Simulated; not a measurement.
A plane-wave DFT run (scalar-relativistic PAW potentials unless the input names others): input and command.

```yaml
crystal:
  lattice:
    - [0.0, 3.0651559634, 3.0651559634]
    - [3.0651559634, 0.0, 3.0651559634]
    - [3.0651559634, 3.0651559634, 0.0]
  atoms:
    - { symbol: Cr, position: [0.75, 0.75, 0.75], spin: 3.73 }
    - { symbol: Sb, position: [0.0, 0.0, 0.0], spin: -0.38 }
basis:
  ecutwfc: 420
kpoints:
  mp_grid: { grid: [12, 12, 12] }
hamiltonian:
  xc: gga
scf:
  occupations: { method: gaussian, width: 0.1 }
  max_iter: 75
output:
  forces: true
  eigenvalues: true
  stress: true
magnetization:
  spin_polarized: true
```

```bash
dft run input.yaml --threads 1 --pin off --max-ram 2560MiB --backend cpu --events-out ev --progress --plain --runs-dir out
```

What will the program do with this input?

The program refuses it, because of an unknown functional (hamiltonian.xc: "pbe" → "gga"). With the sound run's settings it is accepted.

Abridged log:
```
Error: YAML parse error: error: line 14 column 7: hamiltonian.xc: unknown variant `gga`, expected one of `lda`, `lda-pw`, `pw92`, `pbe`, `pbesol`, `rpbe`, `revpbe`, `blyp`, `pbe0`, `revpbe0`, `b3lyp`, `b3lyp5`, `hse06`, `wpbeh`, `hiss`, `lc_wpbe`, `cam_b3lyp`, `hf`, `r2scan`, `r2scanh`, `r2scan0`, `r2scan50`
  --> <input>:14:7
   |
12 |   mp_grid: { grid: [12, 12, 12] }
13 | hamiltonian:
14 |   xc: gga
   |       ^ hamiltonian.xc: unknown variant `gga`, expected one of `lda`, `lda-pw`, `pw92`, `pbe`, `pbesol`, `rpbe`, `revpbe`, `blyp`, `pbe0`, `revpbe0`, `b3lyp`, `b3lyp5`, `hse06`, `wpbeh`, `hiss`, `lc_wpbe`, `cam_b3lyp`, `hf`, `r2scan`, `r2scanh`, `r2scan0`, `r2scan50`
15 | scf:
16 |   occupations: { method: gaussian, width: 0.1 }
   |
```